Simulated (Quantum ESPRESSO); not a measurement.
## ScF3 under changes of volume

One of the cells (16.150 Å³/atom); the others are scaled copies at fixed shape and fractional positions:

```
CELL_PARAMETERS angstrom
4.01245 0.00000 0.00000
0.00000 4.01245 0.00000
0.00000 0.00000 4.01245
ATOMIC_POSITIONS crystal
Sc 0.00000 0.00000 0.00000
F 0.00000 0.00000 0.50000
F 0.00000 0.50000 0.00000
F 0.50000 0.00000 0.00000
```

| Property | Result |
| --- | --- |
| Program | Quantum ESPRESSO 7.5 |
| Functional | LDA |
| Potentials or basis | GBRV 1.5 LDA |
| Cutoff | 612 eV |
| Density cutoff | 4898 eV |
| k mesh | 7 × 7 × 7 |
| Occupations | fermi-dirac, width 0.05 eV |
| Spin | no spin polarisation |

| volume (Å³/atom) | energy over the lowest point (meV/atom) | pressure (GPa) | gap on the mesh (eV) |
| --- | --- | --- | --- |
| 15.181 | 5.18 | 3.7 | 6.55 |
| 15.504 | 0.23 | 1.2 | 6.45 |
| 15.827 | 0.00 | -1.0 | 6.34 |
| 16.150 | 3.96 | -3.0 | 6.24 |
| 16.473 | 11.73 | -4.7 | 6.14 |
| 16.796 | 22.82 | -6.3 | 6.04 |
| 17.119 | ? | ? | ? |

Task: What does the run at 17.119 Å³/atom give?

Result: Energy over the lowest point 36.93 meV/atom; pressure -7.7 GPa; gap on the mesh 5.94 eV.

Worked out: A Birch-Murnaghan fit of order 3 (a polynomial in V^(-2/3)) to the other rows has its minimum at 15.68 Å³/atom with B0 = V·E''(V) = 107 GPa and B' = 4.5. It gives 36.93 meV/atom at 17.119 Å³/atom, against the run's 36.93, and -dE/dV = -7.7 GPa, against -7.7. A straight line through the other rows of the gap, of slope -5.06 eV per unit of ln V, extrapolates to 5.94 eV, against the run's 5.94.

Energies are extrapolated to zero smearing.

Caveats: an odd mesh through Γ misses points on the zone boundary, where band edges often lie.

Time and hardware: 7 timed runs behind this (LDA single point; inputs of 4 atoms) took 6.5 to 10 s of wall time each (median 9.7 s), on 2 MPI ranks of Intel Xeon 6975P-C (Granite Rapids). Launch command: `OMP_NUM_THREADS=1 mpirun -n 2 pw.x -nk 2 -in pw.in > pw.out`. The hosts were shared, so the times are rough.
